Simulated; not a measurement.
# CdAg: levels with and without spin–orbit coupling

```
CELL_PARAMETERS angstrom
3.33000 0.00000 0.00000
0.00000 3.33000 0.00000
0.00000 0.00000 3.33000
ATOMIC_POSITIONS crystal
Cd 0.50000 0.50000 0.50000
Ag 0.00000 0.00000 0.00000
```

Atom numbers follow the list: Cd1, Ag2.

The cell is COD entry 9008796, as deposited and not checked against the literature; nothing was relaxed.

All numbers are computed: DFT, PBE, all-electron LAPW, scalar-relativistic; DFT, PBE, all-electron LAPW, Dirac equation with spin-orbit coupling.

Numerical set-up: a Γ-centred 12×12×12 k mesh, Fermi–Dirac smearing of 0.05 eV, basis error target 0.25 meV/atom, no spin polarisation.

Levels between -6 and 4 eV, each run counted from its own valence-band top where it has a gap, else its Fermi level. Scalar levels are listed once for both spins; with the coupling every spinor state is counted. Levels near the edges of the range can cross them.

Question: At Γ (0.000, 0.000, 0.000) the scalar-relativistic levels are -5.19 (×2), -4.30 (×3). What are they with spin–orbit coupling?

Answer: -5.25 (×4), -4.36 (×4), -4.06 (×2).

Question: At M (0.500, 0.500, 0.000) the scalar-relativistic levels are -5.95, -4.91, -4.40 (×2), -4.06, -1.42 (×2), 1.44, 1.89. What are they with spin–orbit coupling?

Answer: -5.97 (×2), -5.02 (×2), -4.38 (×2), -4.37 (×2), -3.97 (×2), -1.45 (×2), -1.42 (×2), 1.45 (×2), 1.90 (×2).

Timing: of two timed runs behind this (inputs of 2 atoms), the shorter took 44 s of wall time and the longer 6.9 min, on one thread of Arm Neoverse V1 (where recorded). Launch command of the longer: `dft run input.yaml --threads 1 --pin off --max-ram 2048MiB --backend cpu --events-out ev --progress --plain --runs-dir out`. Some hosts were shared, and the program was a development build.
